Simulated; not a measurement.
**LuGeAu: how well frozen cores do**

Aim: solve LuGeAu at one geometry with full-potential LAPW, frozen-core PAW and datasets made for this crystal, and see where they agree.

Computed with an electronic-structure code (DFT PBE, scalar-relativistic, unless a step's input says otherwise).

**1. The structure to begin with**

Symmetry: P6_3mc, No. 186, hexagonal system. Conventional cell: a = 4.378 Å, b = 4.378 Å, c = 7.114 Å, α = 90.00°, β = 90.00°, γ = 120.00°. Lu (site symmetry 3m) has 6 Ge at 2.92 to 3.28 Å and 6 Au at 2.92 to 3.28 Å as nearest neighbours. Ge (site symmetry 3m) is surrounded by 4 Au at 2.60 to 2.93 Å and 3 Lu at 2.92 Å. Au (site symmetry 3m) is surrounded by 4 Ge at 2.60 to 2.93 Å and 3 Lu at 2.92 Å.

Structure file:

```
Lu Ge Au
1.0
     4.37750    0.00000    0.00000
    -2.18875    3.79103    0.00000
     0.00000    0.00000    7.11380
Lu Ge Au
2 2 2
Direct
  0.00000 0.00000 0.99410
  0.00000 0.00000 0.49410
  0.33333 0.66667 0.28860
  0.66667 0.33333 0.78860
  0.33333 0.66667 0.70000
  0.66667 0.33333 0.20000
```

The cell is a deposited one (Crystallography Open Database entry 1510166); the temperature and pressure of the measurement aren't taken into account, and nothing was relaxed.

Atoms are numbered in the order of the input: Lu1, Lu2, Ge3, Ge4, Au5, Au6.

**2. Full-potential LAPW**

The input, input.yaml:

```yaml
crystal:
  lattice:
    - [4.3775016433, 0.0, 0.0]
    - [-2.1887508216, 3.7910276282, 0.0]
    - [0.0, 0.0, 7.1138]
  atoms:
    - { symbol: Lu, position: [0.0, 0.0, 0.9941] }
    - { symbol: Lu, position: [0.0, 0.0, 0.4941] }
    - { symbol: Ge, position: [0.3333333333, 0.6666666667, 0.2886] }
    - { symbol: Ge, position: [0.6666666667, 0.3333333333, 0.7886] }
    - { symbol: Au, position: [0.3333333333, 0.6666666667, 0.7] }
    - { symbol: Au, position: [0.6666666667, 0.3333333333, 0.2] }
kpoints:
  mp_grid: { grid: [9, 9, 5] }
  band_path:
    path:
      - [0.0, 0.0, 0.0]
      - [0.5, 0.0, 0.0]
      - [0.3333333333, 0.3333333333, 0.0]
      - [0.0, 0.0, 0.0]
      - [0.0, 0.0, 0.5]
      - [0.5, 0.0, 0.5]
      - [0.3333333333, 0.3333333333, 0.5]
      - [0.0, 0.0, 0.5]
      - [0.5, 0.0, 0.5]
    npoints: 8
scf:
  occupations: { method: fermi_dirac, width: 0.05 }
hamiltonian:
  xc: pbe
  pseudopotentials: { kind: all_electron, lapw: { basis_error: 0.0005 } }
output:
  forces: true
  stress: true
  eigenvalues: true
  populations: true
  dos: { projected: true, de: 0.2, e_range: [-14, 8] }
```

Output:

```text
Lu: projections on atomic orbitals take those of the free atom 1s2 2s2 2p6 3s2 3p6 3d10 4s2 4p6 4d10 4f14 5s2 5p6 5d1 6s2, of charge +0.00 (hamiltonian.pseudopotentials.projection_atoms)
Ge: projections on atomic orbitals take those of the free atom 1s2 2s2 2p6 3s2 3p6 3d10 4s2 4p2, of charge +0.00 (hamiltonian.pseudopotentials.projection_atoms)
Au: projections on atomic orbitals take those of the free atom 1s2 2s2 2p6 3s2 3p6 3d10 4s2 4p6 4d10 4f14 5s2 5p6 5d10 6s1, of charge +0.00 (hamiltonian.pseudopotentials.projection_atoms)
LAPW: plane waves up to 9.101 Å⁻¹, error target 5.0e-4 eV per atom; small_component_spin mean_spin; Ge in spheres of 1.265 Å, 22 of its electrons in bands, Dirac shells []; Lu in spheres of 1.399 Å, 41 of its electrons in bands, Dirac shells []; Au in spheres of 1.340 Å, 43 of its electrons in bands, Dirac shells []
Engine: dft
Pseudopotentials: kind: all_electron
Pseudopotential: Lu, LAPW, valence charge 41, Koelling and Harmon's equation, gaussian nucleus
Pseudopotential: Ge, LAPW, valence charge 22, Koelling and Harmon's equation, gaussian nucleus
Pseudopotential: Au, LAPW, valence charge 43, Koelling and Harmon's equation, gaussian nucleus
Functional definition: PBE
  parameter kappa = 0.804
  parameter beta = 0.06672455060314922
  exchange = pbe_x(kappa = kappa, mu = beta*pi^2/3)
  correlation = pbe_c(beta = beta)
Crystal: 6 atoms, lattice volume = 118.055 Å³
Basis set: ecut = 315.57451144727986 eV, 1509 PW (Γ), exchange–correlation at level 2
Bands: 128, of which v1, the nominal top of the filled ones, is band 106 counted from 1 (105 counted from 0)
Symmetry: 12 space group operations
Space group: P63mc (ITA 186), of the structure as read, at distance tolerance 4.9e-5 Å
k-points: 36 of 405 (time reversal used)
Non-local potential: Lu, projectors of the file, none
Non-local potential: Ge, projectors of the file, none
Non-local potential: Au, projectors of the file, none
Initial density: superposition of atomic densities (chi_scale 0.1, normalization cell, long waves kept (reshape's long-wave potential 0.00 eV rms))
Initial wavefunctions: plane waves of lowest kinetic energy (no species holds an atomic orbital)
Functional: x = pbe(κ = 0.804, μ = 0.2195149727645171), c = pbe(β = 0.06672455060314922)
iter 1 solved again at ethr=1.37e-3 eV; its pass at ethr=1.00e-1 eV (dr2=2.90e0 eV) is discarded
SCF iter   1: F=—  HF=-1941175.258937 eV  |F-HF|=—  |Δ(HF+E_count)|=         —  Δρ=4.17e-2  dr2=2.90e0  ethr=1.37e-3  ⟨swp⟩=2.0  Hψ=27864  notcnv=0
preconditioner: auto → LDOS  [metal: Δε(μ)=0.148 eV  Ē_g=17.497 eV  σ=0.050 eV  W_gap=0.48  n_scr=54 (ndim 8)  ℏωp=33.5 eV  f_vac=0.043  D(μ)=0.79/eV (n_scr^D=2)  β→1.0]
SCF iter   2: F=—  HF=-1941178.391704 eV  |F-HF|=—  |Δ(HF+E_count)|=    3.13e0  Δρ=4.01e-2  dr2=3.63e0  ethr=1.37e-3  ⟨swp⟩=3.0  Hψ=15152  notcnv=0
SCF iter   3: F=—  HF=-1941173.239695 eV  |F-HF|=—  |Δ(HF+E_count)|=    5.15e0  Δρ=1.17e-2  dr2=3.66e-1  ethr=1.37e-3  ⟨swp⟩=2.6  Hψ=13169  notcnv=0
iter 4 solved again at ethr=1.54e-6 eV; its pass at ethr=1.73e-4 eV (dr2=3.27e-3 eV) is discarded
SCF iter   4: F=—  HF=-1941172.982976 eV  |F-HF|=—  |Δ(HF+E_count)|=   2.57e-1  Δρ=2.00e-3  dr2=3.27e-3  ethr=1.54e-6  ⟨swp⟩=2.0  Hψ=23496  notcnv=0
SCF iter   5: F=—  HF=-1941172.952718 eV  |F-HF|=—  |Δ(HF+E_count)|=         —  Δρ=1.10e-3  dr2=1.26e-3  ethr=1.54e-6  ⟨swp⟩=3.0  Hψ=13955  notcnv=0
the basis was enlarged: its passes take 1.4 MiB over the memory plan, 2 of 2 planned eigensolver slots
SCF iter   6: F=—  HF=-1941172.950985 eV  |F-HF|=—  |Δ(HF+E_count)|=   1.73e-3  Δρ=4.55e-4  dr2=2.07e-4  ethr=5.94e-7  ⟨swp⟩=2.0  Hψ=13345  notcnv=0
SCF iter   7: F=—  HF=-1941172.951016 eV  |F-HF|=—  |Δ(HF+E_count)|=   3.10e-5  Δρ=9.96e-5  dr2=1.48e-5  ethr=9.74e-8  ⟨swp⟩=3.0  Hψ=13470  notcnv=0
SCF iter   8: F=—  HF=-1941172.951017 eV  |F-HF|=—  |Δ(HF+E_count)|=   1.24e-6  Δρ=3.43e-5  dr2=1.52e-6  ethr=6.96e-9  ⟨swp⟩=3.0  Hψ=13486  notcnv=0
SCF iter   9: F=-1941172.951018 eV  HF=-1941172.951017 eV  |F-HF|=1.33e-7  |Δ(HF+E_count)|=   1.05e-8  Δρ=1.13e-5  dr2=9.37e-8  ethr=7.15e-10  ⟨swp⟩=3.0  Hψ=13577  notcnv=0
SCF 1 converged in 9 iterations: F = -1941172.951018 eV  dr2 = 9.37e-8
NSCF: frozen V_eff on 65 k-points
SCF converged after 9 iterations
Free energy (F): -1941172.951018 eV
Harris-Foulkes:  -1941172.951017 eV  (|F-HF|=1.33e-7)
Internal energy: -1941172.944423 eV  (E = F + TS)
E sigma→0 (E₀):  -1941172.947720 eV
Entropy (-TS):   -0.006594 eV (-1.099 meV/atom)
Fermi energy:    19.660573 eV
--- Per-component energies (eV) ---
  E_band       = -17078.982516
  E_kinetic    = 2174699.650717
  E_xc         = -40593.163458
  E_electrostatic = -4075279.431682  (all electrons and nuclei)
  E_smearing   = -0.006594  (= −TS)
  E_closure    = 0.000000  (closes the sum)
  E_atoms      = -1941144.037680  (free atoms, spherical and without spin; not in F)
  Σ components = -1941172.951018   (vs F -1941172.951018, Δ=0.00e0)
  Basis errors (estimates in eV, not in F): energy 1.8e-4 per atom: plane waves 1.6e-4 (8.5e-5 summed), levels above the bands 3.7e-99, relativity 2.3e-8, radial functions 2.2e-5, core shells 1.5e-7; eigenvalues (radial functions only) 5.7e-7; not estimated: angular momenta, meshes, grids; target (lapw.basis_error) 5.0e-4; muffin-tin radii Ge 1.265 Å, Lu 1.399 Å, Au 1.340 Å
--- Forces (eV/Å), atoms counted from 1 ---
  atom   1  Lu    -0.00000000     0.00000000     0.00035412
  atom   2  Lu     0.00000000    -0.00000000     0.00035412
  atom   3  Ge     0.00000000    -0.00000000     0.02392935
  atom   4  Ge    -0.00000000     0.00000000     0.02392935
  atom   5  Au     0.00000000    -0.00000000    -0.02426457
  atom   6  Au    -0.00000000     0.00000000    -0.02426457
  max |Σ_I F_I| component: 3.78e-5 eV/Å
--- Stress (GPa, compression-positive) ---
        4.745939      -0.000000      -0.000000
       -0.000000       4.745939      -0.000000
        0.000000      -0.000000       2.751137
  P = ⅓ Tr σ = 4.0810 GPa (40.810 kbar)
--- Band table (eV; the first three rows and the last of 36) ---
  k-point 0: bands = ["-333.9891", "-333.9891", "-333.9833", "-333.9833", "-333.9833", "-333.9833", "-304.6235", "-304.6235", "-304.6235", "-304.6235", "-304.6046", "-304.6046", "-304.6046", "-304.6046", "-304.5905", "-304.5905", "-167.9797", "-167.9797", "-167.9743", "-167.9743", "-167.9743", "-167.9743", "-167.9693", "-167.9693", "-167.9693", "-167.9693", "-144.3301", "-144.3301", "-91.4783", "-91.4783", "-91.4490", "-91.4490", "-91.4490", "-91.4490", "-87.2986", "-87.2986", "-60.3739", "-60.3739", "-60.3732", "-60.3732", "-60.3582", "-60.3582", "-60.3582", "-60.3582", "-60.3413", "-60.3413", "-60.3413", "-60.3413", "-60.3342", "-60.3342", "-38.7509", "-38.7509", "-38.7508", "-38.7508", "-38.6245", "-38.6230", "-37.2332", "-37.2254", "-8.0760", "-7.9427", "-7.9427", "-7.9206", "-7.9206", "-7.8585", "-5.2325", "-5.2325", "-5.2320", "-5.2311", "-5.2275", "-5.2275", "-5.2125", "-5.2125", "-5.2100", "-5.2100", "8.0897", "9.6119", "13.0220", "13.0220", "13.2115", "13.2115", "13.4425", "13.5175", "13.7660", "13.7660", "13.8901", "13.8901", "13.9625", "13.9871", "13.9871", "14.0075", "14.0240", "14.0248", "14.0260", "14.0285", "14.0285", "14.0469", "14.1280", "14.1280", "14.4470", "14.4470", "14.9693", "18.0206", "18.0206", "19.2125", "20.1020", "20.2160", "20.5389", "20.5389", "20.6441", "20.6441", "21.0694", "21.7299", "21.7299", "23.6316", "23.6316", "24.2555", "24.2555", "24.6740", "25.0671", "26.0283", "26.0283", "26.4835", "26.7199", "28.1154", "28.7794", "28.7794", "31.8137", "31.8137"]
  k-point 1: bands = ["-333.9891", "-333.9891", "-333.9833", "-333.9833", "-333.9833", "-333.9833", "-304.6235", "-304.6235", "-304.6235", "-304.6235", "-304.6046", "-304.6046", "-304.6046", "-304.6046", "-304.5905", "-304.5905", "-167.9797", "-167.9797", "-167.9743", "-167.9743", "-167.9743", "-167.9743", "-167.9693", "-167.9693", "-167.9693", "-167.9693", "-144.3301", "-144.3301", "-91.4783", "-91.4783", "-91.4490", "-91.4490", "-91.4490", "-91.4490", "-87.2986", "-87.2986", "-60.3739", "-60.3739", "-60.3732", "-60.3732", "-60.3582", "-60.3582", "-60.3582", "-60.3582", "-60.3413", "-60.3413", "-60.3413", "-60.3413", "-60.3342", "-60.3342", "-38.7509", "-38.7509", "-38.7508", "-38.7508", "-38.6244", "-38.6232", "-37.2325", "-37.2262", "-8.0557", "-7.9406", "-7.9406", "-7.9228", "-7.9228", "-7.8798", "-5.2320", "-5.2320", "-5.2319", "-5.2312", "-5.2280", "-5.2280", "-5.2123", "-5.2123", "-5.2102", "-5.2102", "8.2046", "9.4218", "13.0433", "13.0433", "13.1981", "13.1981", "13.3474", "13.4777", "13.7862", "13.7862", "13.8854", "13.8854", "13.9670", "13.9969", "13.9969", "14.0036", "14.0249", "14.0259", "14.0306", "14.0306", "14.0418", "14.0475", "14.1274", "14.1274", "14.3828", "14.3828", "15.4729", "18.2104", "18.2104", "19.0520", "19.6209", "20.0803", "20.1274", "20.1274", "20.7329", "20.7329", "21.7854", "21.7854", "21.9449", "23.4010", "23.4010", "23.8897", "24.0936", "25.0858", "25.0858", "25.6579", "25.6579", "26.7896", "27.7681", "28.4608", "28.4608", "28.5578", "32.0104", "32.0104"]
  k-point 2: bands = ["-333.9891", "-333.9891", "-333.9833", "-333.9833", "-333.9833", "-333.9833", "-304.6235", "-304.6235", "-304.6235", "-304.6235", "-304.6046", "-304.6046", "-304.6046", "-304.6046", "-304.5905", "-304.5905", "-167.9797", "-167.9797", "-167.9743", "-167.9743", "-167.9743", "-167.9743", "-167.9693", "-167.9693", "-167.9693", "-167.9693", "-144.3301", "-144.3301", "-91.4783", "-91.4783", "-91.4490", "-91.4490", "-91.4490", "-91.4490", "-87.2986", "-87.2986", "-60.3739", "-60.3739", "-60.3732", "-60.3732", "-60.3582", "-60.3582", "-60.3582", "-60.3582", "-60.3413", "-60.3413", "-60.3413", "-60.3413", "-60.3342", "-60.3342", "-38.7509", "-38.7509", "-38.7509", "-38.7509", "-38.6240", "-38.6235", "-37.2305", "-37.2281", "-8.0021", "-7.9351", "-7.9351", "-7.9349", "-7.9283", "-7.9283", "-5.2316", "-5.2314", "-5.2308", "-5.2308", "-5.2292", "-5.2292", "-5.2116", "-5.2116", "-5.2109", "-5.2109", "8.5276", "8.9842", "13.0968", "13.0968", "13.1567", "13.1567", "13.3089", "13.3837", "13.8320", "13.8320", "13.8685", "13.8685", "13.9776", "13.9918", "14.0226", "14.0226", "14.0252", "14.0256", "14.0338", "14.0338", "14.0499", "14.0504", "14.1483", "14.1483", "14.2469", "14.2469", "16.6041", "17.9273", "18.7160", "18.7160", "19.4056", "19.4056", "19.7433", "19.9780", "21.0006", "21.0006", "21.4253", "21.4253", "22.6572", "23.0527", "23.9334", "23.9334", "23.9788", "24.8273", "24.8273", "25.4335", "26.3279", "26.3279", "27.5481", "27.5481", "29.4503", "29.7501", "32.3299", "32.3299"]
  k-point 35: bands = ["-333.9891", "-333.9891", "-333.9833", "-333.9833", "-333.9833", "-333.9833", "-304.6235", "-304.6235", "-304.6235", "-304.6235", "-304.6046", "-304.6046", "-304.6046", "-304.6046", "-304.5905", "-304.5905", "-167.9797", "-167.9797", "-167.9743", "-167.9743", "-167.9743", "-167.9743", "-167.9693", "-167.9693", "-167.9693", "-167.9693", "-144.3301", "-144.3301", "-91.4783", "-91.4783", "-91.4490", "-91.4490", "-91.4490", "-91.4490", "-87.2986", "-87.2986", "-60.3739", "-60.3739", "-60.3732", "-60.3732", "-60.3582", "-60.3582", "-60.3582", "-60.3582", "-60.3413", "-60.3413", "-60.3413", "-60.3413", "-60.3342", "-60.3342", "-38.7524", "-38.7521", "-38.7513", "-38.7513", "-38.6229", "-38.6229", "-37.2293", "-37.2275", "-7.9936", "-7.9593", "-7.9593", "-7.9515", "-7.9515", "-7.9301", "-5.2335", "-5.2322", "-5.2319", "-5.2319", "-5.2308", "-5.2308", "-5.2123", "-5.2116", "-5.2116", "-5.2115", "9.9913", "9.9913", "13.2422", "13.2422", "13.3948", "13.4758", "13.5775", "13.5775", "13.7381", "13.8118", "13.9618", "13.9618", "13.9910", "13.9910", "13.9954", "14.0015", "14.0270", "14.0270", "14.0324", "14.0488", "14.0954", "14.0954", "14.1758", "14.2144", "14.4098", "14.4098", "15.0091", "15.0091", "15.7423", "16.4137", "18.0378", "18.0378", "20.4713", "20.4713", "21.4437", "21.9731", "22.3118", "22.3118", "23.4903", "23.4903", "23.9423", "23.9423", "24.7394", "25.1028", "25.1028", "25.6378", "27.8904", "27.8904", "29.0427", "29.3825", "29.6972", "29.6972", "30.8941", "30.8941"]
--- Löwdin populations: 6 sites ---
  site symbol       q [e]
     0     Lu     70.8544
     1     Lu     70.8544
     2     Ge     32.6728
     3     Ge     32.6728
     4     Au     78.2836
     5     Au     78.2836
  spilling = 0.001039 (of n_electrons = 364.000000)
```

Wall time 6.4 min (2 threads, shared host).

This run gives: pressure 4.08 GPa; no gap; largest force 0.024 eV/Å.

Levels at the path's labelled points, in eV from the Fermi level:

```
point  band 103  band 104  band 105  band 106  band 107  band 108  band 109
    Γ     -1.64     -0.45      0.44      0.56      0.88      0.88      0.98
    M     -2.95     -2.52     -2.07     -1.98     -0.01      0.61      1.90
    K     -4.57     -2.25     -2.18     -2.18      1.12      1.29      1.29
    Γ     -1.64     -0.45      0.44      0.56      0.88      0.88      0.98
    A     -0.61     -0.61     -0.61     -0.61      0.21      0.21      1.54
    L     -2.28     -2.28     -1.71     -1.71      0.70      0.70      1.52
    H     -3.60     -3.60     -1.55     -1.55      0.75      0.75      2.07
    A     -0.61     -0.61     -0.61     -0.61      0.21      0.21      1.54
    L     -2.28     -2.28     -1.71     -1.71      0.70      0.70      1.52
```

States per cell in windows of 1 eV (zero at the Fermi level; grid of 0.20 eV, so sharp peaks spill over the borders):

```csv
from,to,total
-10,-9,2.52
-9,-8,0.00
-8,-7,0.06
-7,-6,8.07
-6,-5,39.67
-5,-4,2.93
-4,-3,1.56
-3,-2,2.94
-2,-1,3.79
-1,0,0.93
0,1,3.25
1,2,3.23
2,3,5.72
3,4,3.99
4,5,4.11
```

[end of part 1 of 3]
